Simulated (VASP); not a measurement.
K2S: single point with PBEsol

K2S:

```
K S
1.0
     0.00000    3.70694    3.70694
     3.70694    0.00000    3.70694
     3.70694    3.70694    0.00000
K S
2 1
Direct
  0.25000 0.25000 0.25000
  0.75000 0.75000 0.75000
  0.00000 0.00000 0.00000
```

The cell is a database's computed one.

```json
{"Program": "VASP 6.6.1", "Task": "single point", "Functional": "PBEsol", "Potentials or basis": "VASP PAW PBE potentials, release 64 (K_sv, S)", "Cutoff": "520 eV", "k mesh": "6 × 6 × 6", "Occupations": "gaussian, width 0.02 eV", "Spin": "no spin polarisation", "Further INCAR settings": "ALGO = Normal; EDIFF = 1.00e-07; NBANDS = 19"}
```

| Property | Result |
| --- | --- |
| Pressure | -0.5 GPa |
| Band gap on the k mesh | 2.27 eV, indirect (least direct gap 2.47 eV) |

Levels at points of the mesh, in eV from the valence-band top:
| k point | band 8 | band 9 | band 10 | band 11 | band 12 | band 13 | band 14 | band 15 | band 16 | band 17 |
| --- | --- | --- | --- | --- | --- | --- | --- | --- | --- | --- |
| (0.00, 0.00, 0.00) | -12.46 | -9.59 | -0.20 | -0.20 | -0.20 | 2.27 | 5.41 | 5.41 | 7.44 | 7.44 |
| (0.50, 0.00, 0.00) | -12.58 | -9.38 | -0.63 | -0.07 | -0.07 | 4.62 | 4.92 | 5.76 | 5.76 | 7.57 |
| (0.50, 0.50, 0.00) | -12.39 | -9.34 | -0.76 | 0.00 | 0.00 | 3.42 | 5.22 | 6.54 | 6.57 | 7.55 |

It took 35 s on 1 thread of Intel(R) Xeon(R) Platinum 8559C (Emerald Rapids) (shared host), peak memory 0.23 GiB.

Caveat: the PAW data sets were made with another functional, which shifts forces and pressure a little. A hybrid or GW would open this gap; PBEsol tends to underestimate it.
